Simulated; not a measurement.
## Zone-centre modes in Mg3ZnO4

The calculation used DFT PBE, scalar-relativistic, plane waves, PAW. Settings: plane waves to 420 eV, k-mesh 12×12×12 (Γ-centred), Gaussian smearing 0.05 eV. No spin polarisation.

Reference structure (relaxed at this level; it needn't be the usual structure):

```yaml
crystal:
  lattice:
    - [1.51219, 0.87307, 9.85481]
    - [-1.51219, 0.87307, 9.85481]
    - [0.00000, -1.74613, 9.85481]
  atoms:
    - { symbol: Mg, position: [0.75036, 0.75036, 0.75036] }
    - { symbol: Mg, position: [0.50000, 0.50000, 0.50000] }
    - { symbol: Mg, position: [0.24964, 0.24964, 0.24964] }
    - { symbol: Zn, position: [0.00000, 0.00000, 0.00000] }
    - { symbol: O, position: [0.87479, 0.87479, 0.87479] }
    - { symbol: O, position: [0.62345, 0.62345, 0.62345] }
    - { symbol: O, position: [0.37655, 0.37655, 0.37655] }
    - { symbol: O, position: [0.12521, 0.12521, 0.12521] }
```

Harmonic modes by finite displacements of 0.02 Å, without the LO–TO term.

**Question.** At this geometry, is the structure stable against these modes?

**Answer.** Yes: no mode is imaginary beyond 10 cm⁻¹, and only the three translations lie near zero.

**Question.** List the wavenumbers in cm⁻¹.

**Answer.** 0, 0, 0, 114, 114, 142, 142, 215, 215, 241, 302, 302, 306, 313, 313, 333, 347, 347, 355, 355, 462, 533, 603, 630.

Cost: 1 run of about 9.5 core-minutes, on Intel Xeon 6975P-C (Granite Rapids) (shared hosts).